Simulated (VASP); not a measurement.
# CuAu3 (Pm-3m) in VASP: further runs, part 2 of 3

VASP 6.6.1. The steps go on from the part before.

## (3) Electric field gradients, PBE

The input, INCAR:

```
SYSTEM = CuAu3
PREC = Accurate ; ENCUT = 520
EDIFF = 1E-8 ; ISMEAR = -1
SIGMA = 0.05 ; LREAL = .False.
LASPH = .True. ; NELM = 100
ALGO = Normal ; ISIF = 2
LWAVE = .False. ; LCHARG = .False.
GGA = PE ; LEFG = .True.
NBANDS = 30
```

The input, KPOINTS:

```
Automatic mesh
0
Gamma
  9 9 9
  0 0 0
```

The input, POSCAR:

```
CuAu3
1.0
    3.9800000000      0.0000000000      0.0000000000
    0.0000000000      3.9800000000      0.0000000000
    0.0000000000      0.0000000000      3.9800000000
Cu Au
1 3
Direct
    0.0000000000      0.0000000000      0.0000000000
    0.0000000000      0.5000000000      0.5000000000
    0.5000000000      0.0000000000      0.5000000000
    0.5000000000      0.5000000000      0.0000000000
```

Potentials or basis: VASP PAW PBE potentials, release 64 (Cu, Au).

Launch:

```
> cat potpaw_PBE.64/Cu/POTCAR potpaw_PBE.64/Au/POTCAR > POTCAR
> mpirun -np 1 vasp_std > vasp.out
```

OUTCAR:

```text
SYSTEM = CuAu3
   PREC = Accurate
   ENCUT = 520
   EDIFF = 1E-8
   ISMEAR = -1
   LREAL = .False.
   LASPH = .True.
   NELM = 100
   ISIF = 2
   GGA = PE

 ion  position               nearest neighbor table
   1  0.000  0.000  0.000-   2 2.81   3 2.81   4 2.81   2 2.81   3 2.81   2 2.81   4 2.81   2 2.81
                             3 2.81   4 2.81   3 2.81   4 2.81
   2  0.000  0.500  0.500-   1 2.81   3 2.81   4 2.81   1 2.81   4 2.81   1 2.81   3 2.81   1 2.81
                             3 2.81   4 2.81   4 2.81   3 2.81
   3  0.500  0.000  0.500-   1 2.81   2 2.81   4 2.81   1 2.81   4 2.81   2 2.81   4 2.81   4 2.81
                             1 2.81   2 2.81   1 2.81   2 2.81
   4  0.500  0.500  0.000-   1 2.81   2 2.81   3 2.81   2 2.81   3 2.81   1 2.81   3 2.81   3 2.81
                             1 2.81   2 2.81   2 2.81   1 2.81

  LATTYP: Found a simple cubic cell.
 ALAT       =     3.9800000000

  Lattice vectors:

 A1 = (   3.9800000000,   0.0000000000,   0.0000000000)
 A2 = (   0.0000000000,   3.9800000000,   0.0000000000)
 A3 = (   0.0000000000,   0.0000000000,   3.9800000000)

Analysis of symmetry for initial positions (statically):
=====================================================================
 Subroutine PRICEL returns:
 Original cell was already a primitive cell.

 Routine SETGRP: Setting up the symmetry group for a
 simple cubic supercell.

 Subroutine GETGRP returns: Found 48 space group operations
 (whereof 48 operations were pure point group operations)
 out of a pool of 48 trial point group operations.

The static configuration has the point symmetry O_h .

Analysis of symmetry for dynamics (positions and initial velocities):
=====================================================================
 Subroutine PRICEL returns:
 Original cell was already a primitive cell.

 Routine SETGRP: Setting up the symmetry group for a
 simple cubic supercell.

 Subroutine GETGRP returns: Found 48 space group operations
 (whereof 48 operations were pure point group operations)
 out of a pool of 48 trial point group operations.

The dynamic configuration has the point symmetry O_h .

 Subroutine INISYM returns: Found 48 space group operations
 (whereof 48 operations are pure point group operations),
 and found     1 'primitive' translations

----------------------------------------------------------------------------------------

                                     Primitive cell

  volume of cell :      63.0448

  direct lattice vectors                    reciprocal lattice vectors
     3.980000000  0.000000000  0.000000000     0.251256281  0.000000000  0.000000000
     0.000000000  3.980000000  0.000000000     0.000000000  0.251256281  0.000000000
     0.000000000  0.000000000  3.980000000     0.000000000  0.000000000  0.251256281

  length of vectors
     3.980000000  3.980000000  3.980000000     0.251256281  0.251256281  0.251256281

  position of ions in fractional coordinates (direct lattice)
     0.000000000  0.000000000  0.000000000
     0.000000000  0.500000000  0.500000000
     0.500000000  0.000000000  0.500000000
     0.500000000  0.500000000  0.000000000

  ion indices of the primitive-cell ions
   primitive index   ion index
                 1           1
[... 89 lines left out ...]
   EFERMI =   0.00;   METHOD = LEGACY
   ISMEAR =    -1;   SIGMA  =   0.05  broadening in eV -4-tet -1-fermi 0-gaus
   EFERMI_NEDOS =   21; number of points for ismear=-14 and -15
   IALGO  =     38    algorithm
   IMIX   =      4    mixing-type and parameters
     AMIX     =   0.40;   BMIX     =  1.00
     AMIX_MAG =   1.60;   BMIX_MAG =  1.00
  volume/ion in A,a.u.               =      15.76       106.36
  Fermi-wavevector in a.u.,A,eV,Ry     =   1.452143  2.744152 28.690859  2.108719
  Thomas-Fermi vector in A             =   2.569559
   LORBIT       =      0    0 simple, 1 ext, 2 COOP (PROOUT), +10 PAW based schemes
   GGA     = PE    functional components
   LHFCALC =     F    Hartree Fock is set to
   AEXX    =    0.0000 exact exchange contribution
   IVDW    =     0    specifies the selected vdW correction
   LEPSILON=     F    determine dielectric tensor
   LRPA    =     F    only Hartree local field effects (RPA)
 non-spin polarized calculation
  energy-cutoff  :      520.00
  volume of cell :       63.04
 maximum number of plane-waves:      1743
 NGX is ok and might be reduce to    30
   NGX = 15   NGY = 15   NGZ = 15

 number of electron      44.0000040 magnetization

 Free energy of the ion-electron system (eV)
  ---------------------------------------------------
  ext. energy  EPLUGINS =         0.00000000
  ---------------------------------------------------
  free energy    TOTEN  =       -13.43426845 eV

  energy without entropy =      -13.42643293  energy(sigma->0) =      -13.43035069

 E-fermi :   9.2381     XC(G=0): -12.7031

 val. band max:        9.1800914797   @ k =   0.4444   0.4444   0.0000
 cond. band min:       9.2902107621   @ k =   0.3333   0.3333   0.2222
 fundamental gap:      0.1101192824
 Fermi energy:         9.2380871404

 k-point     1 :       0.0000    0.0000    0.0000
  band No.  band energies     occupation
      1      -0.7095      2.00000
      2       1.7185      2.00000
      3       2.5424      2.00000
      4       2.5424      2.00000
      5       2.5424      2.00000
      6       2.6564      2.00000
[... 781 lines left out ...]
     29      19.1837      0.00000
     30      20.1031      0.00000

 [... further k-points ...]
[... 5 lines left out ...]
  --------------------------------------------------------------------------------------
  -------------------------------------------------------------------------------------
  Total        3.1073348      3.1073348      3.1073348     -0.0000000      0.0000000     -0.0000000
  in kB       78.9676865     78.9676865     78.9676865     -0.0000000      0.0000000     -0.0000000
  external PRESSURE =      78.9676865 kB  Pullay stress =       0.0000000 kB

 VOLUME and BASIS-vectors are now :
 -----------------------------------------------------------------------------
  energy-cutoff  :      520.00
  volume of cell :       63.04
      direct lattice vectors                 reciprocal lattice vectors
     3.980000000  0.000000000  0.000000000     0.251256281  0.000000000  0.000000000
     0.000000000  3.980000000  0.000000000     0.000000000  0.251256281  0.000000000
     0.000000000  0.000000000  3.980000000     0.000000000  0.000000000  0.251256281

 POSITION                                       TOTAL-FORCE (eV/Angst)
 -----------------------------------------------------------------------------------
      0.00000      0.00000      0.00000         0.000000      0.000000      0.000000
      0.00000      1.99000      1.99000         0.000000      0.000000      0.000000
      1.99000      0.00000      1.99000         0.000000      0.000000      0.000000
      1.99000      1.99000      0.00000         0.000000      0.000000      0.000000
 -----------------------------------------------------------------------------------
    total drift:                                0.000000      0.000000     -0.000000

  FREE ENERGIE OF THE ION-ELECTRON SYSTEM (eV)
  ---------------------------------------------------
  free  energy   TOTEN  =       -13.4342684510 eV

  energy  without entropy=      -13.4264329303  energy(sigma->0) =      -13.43035069

 Electric field gradients (V/A^2)
---------------------------------------------------------------------
 ion       V_xx      V_yy      V_zz      V_xy      V_xz      V_yz
---------------------------------------------------------------------
   1       0.000     0.000     0.000    -0.000     0.000    -0.000
   2     -72.792    36.396    36.396    -0.000    -0.000    -0.000
   3      36.396   -72.792    36.396    -0.000     0.000    -0.000
   4      36.396    36.396   -72.792    -0.000     0.000    -0.000
---------------------------------------------------------------------

 Electric field gradients after diagonalization (V/A^2)
 (convention: |V_zz| > |V_xx| > |V_yy|)
----------------------------------------------------------------------
 ion       V_xx      V_yy      V_zz     asymmetry (V_yy - V_xx)/ V_zz
----------------------------------------------------------------------
   1       0.000     0.000     0.000      -0.586
   2      36.396    36.396   -72.792       0.000
   3      36.396    36.396   -72.792       0.000
   4      36.396    36.396   -72.792       0.000
----------------------------------------------------------------------

           NMR quadrupolar parameters

 Cq : quadrupolar parameter    Cq=e*Q*V_zz/h
 eta: asymmetry parameters     (V_yy - V_xx)/ V_zz
 Q  : nuclear electric quadrupole moment in mb (millibarn)
----------------------------------------------------------------------
 ion       Cq(MHz)       eta       Q (mb)
----------------------------------------------------------------------
   1       0.000      -0.586       1.000
   2      -0.176       0.000       1.000
   3      -0.176       0.000       1.000
   4      -0.176       0.000       1.000
----------------------------------------------------------------------
```

OSZICAR:

```text
N       E                     dE             d eps       ncg     rms          rms(c)
DAV:   1     0.361449964143E+03    0.36145E+03   -0.21638E+04  2140   0.181E+03
DAV:   2     0.692364838079E+01   -0.35453E+03   -0.33014E+03  2226   0.394E+02
DAV:   3    -0.144568780102E+02   -0.21381E+02   -0.20601E+02  2402   0.100E+02
DAV:   4    -0.148608299435E+02   -0.40395E+00   -0.40318E+00  2402   0.126E+01
DAV:   5    -0.148733524319E+02   -0.12522E-01   -0.12522E-01  2862   0.240E+00    0.180E+01
DAV:   6    -0.138166877602E+02    0.10567E+01   -0.76758E+00  2874   0.533E+01    0.960E+00
DAV:   7    -0.137669407035E+02    0.49747E-01   -0.38934E+00  2548   0.842E+01    0.106E+01
DAV:   8    -0.134430334404E+02    0.32391E+00   -0.35583E+00  2910   0.260E+01    0.392E+00
DAV:   9    -0.134432531893E+02   -0.21975E-03   -0.16386E-01  2842   0.101E+01    0.756E-01
DAV:  10    -0.134343897818E+02    0.88634E-02   -0.62452E-02  2510   0.606E+00    0.133E-01
DAV:  11    -0.134342849869E+02    0.10479E-03   -0.22152E-03  3278   0.842E-01    0.508E-02
DAV:  12    -0.134342739659E+02    0.11021E-04   -0.22801E-04  3142   0.382E-01    0.193E-02
DAV:  13    -0.134342684002E+02    0.55657E-05   -0.38888E-05  3204   0.143E-01    0.341E-03
DAV:  14    -0.134342683125E+02    0.87683E-07   -0.98734E-07  3260   0.147E-02    0.115E-03
DAV:  15    -0.134342684482E+02   -0.13565E-06   -0.20083E-08  1812   0.198E-03    0.399E-04
DAV:  16    -0.134342684510E+02   -0.28258E-08   -0.97064E-09  1376   0.120E-03
   1 F= -.13434268E+02 E0= -.13430351E+02  d E =-.783552E-02
```

stdout:

```text
POSCAR found type information on POSCAR CuAu
 POSCAR found :  2 types and       4 ions
 scaLAPACK will be used
 LDA part: xc-table for (Slater+PW92), standard interpolation
 POSCAR, INCAR and KPOINTS ok, starting setup
 FFT: planning ... GRIDC
 FFT: planning ... GRID_SOFT
 FFT: planning ... GRID
 WAVECAR not read
 entering main loop
ion   1

ion   2

ion   3

ion   4
```

Run time: 39 s. Hardware: 1 thread of Intel Xeon Platinum 8488C (Sapphire Rapids), shared host; peak memory 0.2 GiB.

Results:

```yaml
Free_energy: -13.4343 eV
Pressure: 7.9 GPa
Band_gap_on_the_k_mesh: none (metal or under the smearing width)
```

Electric field gradients, principal values (V/Å²):
| atom | Vxx | Vyy | Vzz |
| --- | --- | --- | --- |
| 1 Cu | 0.000 | 0.000 | 0.000 |
| 2 Au | 36.396 | 36.396 | -72.792 |
| 3 Au | 36.396 | 36.396 | -72.792 |
| 4 Au | 36.396 | 36.396 | -72.792 |

Spin-orbit coupling is left out, which matters for the levels of Au.

## (4) Electric field gradients, PBE

The input, INCAR:

```
SYSTEM = CuAu3
ALGO     = Fast           ! electronic algorithm
EDIFF    = 1E-8           ! SCF threshold, eV
ENCUT    = 520            ! plane-wave cutoff, eV
GGA      = PE             ! functional
ISIF     = 2              ! what is computed and relaxed
ISMEAR   = -1             ! smearing method
LASPH    = .TRUE.         ! aspherical terms in the spheres
LCHARG   = .FALSE.        ! write CHGCAR
LEFG     = .TRUE.       
LREAL    = .FALSE.        ! projectors in reciprocal space
LWAVE    = .FALSE.        ! write WAVECAR
NBANDS   = 30             ! bands
NELM     = 100            ! most SCF steps
PREC     = Accurate       ! precision mode
SIGMA    = 0.05           ! smearing width, eV
```

The input, KPOINTS:

```
k-points
0
G
  9 9 9
  0 0 0
```

POSCAR is that of step 3.

Potentials or basis: VASP PAW PBE potentials, release 64 (Cu, Au).

Launch:

```
> cat potpaw_PBE.64/Cu/POTCAR potpaw_PBE.64/Au/POTCAR > POTCAR
> mpirun -np 1 vasp_std > vasp.out
```

OUTCAR:

```text
SYSTEM = CuAu3
   EDIFF = 1E-8
   ENCUT = 520
   GGA = PE
   ISIF = 2
   ISMEAR = -1
   LASPH = .TRUE.
   LREAL = .FALSE.
   NELM = 100
   PREC = Accurate

 ion  position               nearest neighbor table
   1  0.000  0.000  0.000-   2 2.81   3 2.81   4 2.81   2 2.81   3 2.81   2 2.81   4 2.81   2 2.81
                             3 2.81   4 2.81   3 2.81   4 2.81
   2  0.000  0.500  0.500-   1 2.81   3 2.81   4 2.81   1 2.81   4 2.81   1 2.81   3 2.81   1 2.81
                             3 2.81   4 2.81   4 2.81   3 2.81
   3  0.500  0.000  0.500-   1 2.81   2 2.81   4 2.81   1 2.81   4 2.81   2 2.81   4 2.81   4 2.81
                             1 2.81   2 2.81   1 2.81   2 2.81
   4  0.500  0.500  0.000-   1 2.81   2 2.81   3 2.81   2 2.81   3 2.81   1 2.81   3 2.81   3 2.81
                             1 2.81   2 2.81   2 2.81   1 2.81
[... 1029 lines left out ...]
   1      -0.000    -0.000    -0.000     0.000     0.000     0.000
   2     -72.792    36.396    36.396    -0.000     0.000     0.000
   3      36.396   -72.792    36.396    -0.000    -0.000     0.000
   4      36.396    36.396   -72.792     0.000    -0.000     0.000
---------------------------------------------------------------------

 Electric field gradients after diagonalization (V/A^2)
 (convention: |V_zz| > |V_xx| > |V_yy|)
----------------------------------------------------------------------
 ion       V_xx      V_yy      V_zz     asymmetry (V_yy - V_xx)/ V_zz
----------------------------------------------------------------------
   1      -0.000    -0.000    -0.000      -0.016
   2      36.396    36.396   -72.792       0.000
   3      36.396    36.396   -72.792       0.000
   4      36.396    36.396   -72.792       0.000
----------------------------------------------------------------------

           NMR quadrupolar parameters

 Cq : quadrupolar parameter    Cq=e*Q*V_zz/h
 eta: asymmetry parameters     (V_yy - V_xx)/ V_zz
 Q  : nuclear electric quadrupole moment in mb (millibarn)
----------------------------------------------------------------------
 ion       Cq(MHz)       eta       Q (mb)
----------------------------------------------------------------------
   1      -0.000      -0.016       1.000
   2      -0.176       0.000       1.000
   3      -0.176       0.000       1.000
   4      -0.176       0.000       1.000
----------------------------------------------------------------------
```

OSZICAR:

```text
N       E                     dE             d eps       ncg     rms          rms(c)
DAV:   1     0.361449964143E+03    0.36145E+03   -0.21638E+04  2140   0.181E+03
DAV:   2     0.692364838079E+01   -0.35453E+03   -0.33014E+03  2226   0.394E+02
DAV:   3    -0.144568780102E+02   -0.21381E+02   -0.20601E+02  2402   0.100E+02
DAV:   4    -0.148608299435E+02   -0.40395E+00   -0.40318E+00  2402   0.126E+01
[... 16 lines left out ...]
RMM:  21    -0.134342694434E+02    0.26907E-05   -0.40142E-06  3347   0.204E-02    0.175E-02
RMM:  22    -0.134342684629E+02    0.98048E-06   -0.27203E-06  3187   0.180E-02    0.250E-03
RMM:  23    -0.134342684417E+02    0.21157E-07   -0.55077E-08  2021   0.277E-03    0.323E-03
RMM:  24    -0.134342684726E+02   -0.30866E-07   -0.10199E-07  2278   0.351E-03    0.140E-03
RMM:  25    -0.134342684752E+02   -0.26148E-08   -0.55361E-08  1896   0.226E-03
   1 F= -.13434268E+02 E0= -.13430350E+02  d E =-.783639E-02
```

Run time: 66 s. Hardware: 1 thread of Intel Xeon Platinum 8488C (Sapphire Rapids), shared host; peak memory 0.2 GiB.

What came out:

```
Free energy            : -13.4343 eV
Pressure               : 7.9 GPa
Band gap on the k mesh : none (metal or under the smearing width)
```

Levels at points of the mesh, in eV from the Fermi level:
```
           k point  band 19  band 20  band 21  band 22  band 23  band 24  band 25  band 26
(0.00, 0.00, 0.00)    -1.50    -1.50    -1.50     1.01     1.01     1.01     5.95     5.95
```

Electric field gradients, principal values (V/Å²):
| atom | Vxx | Vyy | Vzz |
| --- | --- | --- | --- |
| 1 Cu | 0.000 | 0.000 | 0.000 |
| 2 Au | 36.396 | 36.396 | -72.792 |
| 3 Au | 36.396 | 36.396 | -72.792 |
| 4 Au | 36.396 | 36.396 | -72.792 |

Spin-orbit coupling is left out, which matters for the levels of Au.

(Continued in part 3 of 3.)
